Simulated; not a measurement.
GaP:

```
Ga P
1.0
     3.84172    0.00000    0.00000
    -1.92086    3.32703    0.00000
     0.00000    0.00000    6.33293
Ga P
2 2
Direct
  0.33333 0.66667 0.00005
  0.66667 0.33333 0.50005
  0.33333 0.66667 0.37395
  0.66667 0.33333 0.87395
```

Measurements of this composition are mostly on another form, of space group No. 216.

```yaml
Program: an electronic-structure code
Task: relaxation of cell and atoms
Functional: PBEsol
Dispersion: D3(BJ)
Potentials_or_basis: built-in PAW
Cutoff: "420 eV (not typed: the program's choice for these potentials)"
k_mesh: 8 × 8 × 4
Occupations: fermi-dirac, width 0.05 eV
Spin: no spin polarisation
```

At the start: volume 20.24 Å³/atom.

**Question.** How do energy, volume and symmetry change on relaxing?

**Answer.** It ends after 5 steps and the volume is 19.57 Å³/atom (-3.3 %); space group P6_3mc (No. 186, to 0.05 Å).

Step by step:
```tsv
step	energy change (eV)	largest force (eV/Å)	volume (Å³)
1	0.0000	0.0042	80.94
2	-0.0225	0.0014	79.02
3	-0.0246	0.0004	78.25
4	-0.0246	0.0002	78.29
5	-0.0240	0.0002	78.29
```

Final structure:
```cif
data_structure
_symmetry_space_group_name_H-M 'P 1'
_symmetry_Int_Tables_number 1
_cell_length_a 3.7991
_cell_length_b 3.7991
_cell_length_c 6.2634
_cell_angle_alpha 90.000
_cell_angle_beta 90.000
_cell_angle_gamma 120.000
_cell_volume 78.29
loop_
_atom_site_label
_atom_site_type_symbol
_atom_site_fract_x
_atom_site_fract_y
_atom_site_fract_z
_atom_site_occupancy
Ga1 Ga 0.33333 0.66667 0.00012 1
Ga2 Ga 0.66667 0.33333 0.50012 1
P1 P 0.33333 0.66667 0.37388 1
P2 P 0.66667 0.33333 0.87388 1
```

Caveat: the plane-wave basis is chosen anew once the cell has moved, so the energies of steps on either side of that aren't comparable; the PAW data sets come from PBE, with cores solved anew for the run's functional, which leaves a small shift of forces and pressure.

The PBEsol+D3(BJ) cell relaxation behind this (4 atoms in its input) took 19 s on 2 threads of Arm Neoverse N1, with a peak memory of 0.34 GiB. Launch command: `dft run input.yaml --threads 2 --pin off --max-ram 5632MiB --backend cpu --events-out ev --progress --plain --runs-dir out`. The host was shared, so the time is rough. The program was a development build.
